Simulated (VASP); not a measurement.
The system is CdCl2.

```xyz
3
Lattice="1.9250 1.1114 5.8200 -1.9250 1.1114 5.8200 0.0000 -2.2228 5.8200" Properties=species:S:1:pos:R:3 pbc="T T T"
Cd    0.0000    0.0000    0.0000
Cl    0.0000    0.0000   13.0950
Cl    0.0000    0.0000    4.3650
```

Base run:

| Quantity | Value |
| --- | --- |
| Program | VASP 6.6.1 |
| Functional | LDA |
| Potentials or basis | VASP PAW LDA potentials, release 64 (Cd, Cl) |
| Cutoff | 520 eV |
| k mesh | 8 × 8 × 8 |
| Occupations | gaussian, width 0.02 eV |
| Spin | no spin polarisation |

Its results: band gap on the k mesh 3.10 eV, indirect (least direct gap 3.30 eV); pressure -3.3 GPa; largest force 0.414 eV/Å.

The run is repeated on the same cell with these changes: functional from LDA to PBEsol; potentials or basis from VASP PAW LDA potentials, release 64 (Cd, Cl) to VASP PAW PBE potentials, release 64 (Cd, Cl). What comes out?

Band gap on the k mesh 3.27 eV, indirect (least direct gap 3.48 eV); pressure -1.1 GPa; largest force 0.276 eV/Å.

Caveats: the cell's inner coordinates are idealised or old, which leaves forces on the atoms; the PAW data sets were made with another functional, which shifts forces and pressure a little (some runs).

Wall time of the runs with 3 atoms in the input: PBEsol band structure, 3.1 min; LDA band structure, 3.5 min. They ran on one MPI rank of Intel Xeon Platinum 8488C (Sapphire Rapids). Launch command: `mpirun -np 1 vasp_std > vasp.out`. This isn't a like-for-like benchmark. The hosts were shared with other jobs, which can slow a run.
